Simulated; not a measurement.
## Ti2C: the effect of functional

The system is Ti2C.

```xyz
3
Lattice="1.5407 0.8895 4.8138 -1.5407 0.8895 4.8138 0.0000 -1.7790 4.8138" Properties=species:S:1:pos:R:3 pbc="T T T"
Ti    0.0000    0.0000   10.8960
Ti    0.0000    0.0000    3.5453
C     0.0000    0.0000    7.2207
```

The cell comes from a database or a generator and needn't be the stable form of this composition.

Alike in all runs:

| Item | Value |
| --- | --- |
| Program | unnamed code |
| Task | band structure |
| Potentials or basis | all-electron LAPW, scalar-relativistic |
| Cutoff | 297 eV (chosen from the basis error) |
| Basis error allowed | 0.002 eV/atom |
| k mesh | 10 × 10 × 10 |
| Occupations | fermi-dirac, width 0.05 eV |
| Spin | no spin polarisation |

One run gave: pressure -4.7 GPa; largest force 0.19 eV/Å. Which functional did it use?
A. LDA
B. PBEsol
C. r2SCAN

B.

```csv
functional,pressure (GPa),largest force (eV/Å)
PBEsol,-4.7,0.19
LDA,-9.2,0.37
r2SCAN,-0.5,0.08
```

Wall-clock times with 3 atoms in the input: PBEsol band structure, 24 s; LDA band structure, 25 s; r2SCAN band structure, 26 s. They ran on 2 threads of Arm Neoverse V1. The times give a sense of scale, and aren't a controlled comparison. The hosts were shared, and the program was a development build.
